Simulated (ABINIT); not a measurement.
Input of an ABINIT 10.8.3 (patched build) run:

The input run.abi:

```
pp_dirpath "./"
pseudos "Se.GGA_PBE-dft.xml, Ti.GGA_PBE-dft.xml, S.GGA_PBE-dft.xml"

acell 6.7631646476 6.7631646475 11.9856517622
rprim
     1.0000000000     0.0000000000     0.0000000000
    -0.5000000000     0.8660254038     0.0000000000
     0.0000000000     0.0000000000     1.0000000000
ntypat 3
znucl 34 22 16
natom 3
typat 1 2 3
xred
     0.6666666667     0.3333333333     0.2432106800
     0.3333333333     0.6666666667     0.9859768000
     0.0000000000     0.0000000000     0.7708135100
chkprim 0
chksymtnons 0
tolsym 1.0e-6

ecut 15.4
pawecutdg 30.8
pawxcdev 0
pawovlp 30

kptopt 1
ngkpt 7 7 4
nshiftk 1
shiftk 0.0 0.0 0.0

ixc -116133

nband 21
occopt 3
tsmear 0.05 eV

nstep 100
tolvrs 1.0e-9

iomode 3
prtwf 0
prteig 0
prtebands 0
enunit 1
prtvol 2
prtden 1
prtvha 1
prtvclmb 1
prtpot 1
```

Potentials or basis: unnamed-code PAW PBE default generated set, frozen core.

Launch:

```bash
$ abinit run.abi > log 2>&1
```

Problem. Predict the largest force.

Solution. 0.843 eV/Å.

Problem. Predict the band gap on the k mesh.

Solution. None (metal or under the smearing width).

Problem. Estimate the pressure.

Solution. -7.9 GPa.

Stress tensor (GPa, compression positive):
```
-8.75  0.00  0.00
 0.00 -8.75  0.00
 0.00  0.00 -6.05
```

Caveat: the PAW data sets were made with another functional, which shifts forces and pressure a little; this functional lacks dispersion, which binds the layers, so the pressure and a relaxed spacing across them are unreliable; the atomic spheres overlap.

Timing: the PBEsol single point behind this (3 atoms in its input) took 2 min on one thread of Arm Neoverse V2. The host was shared, so the time is rough.
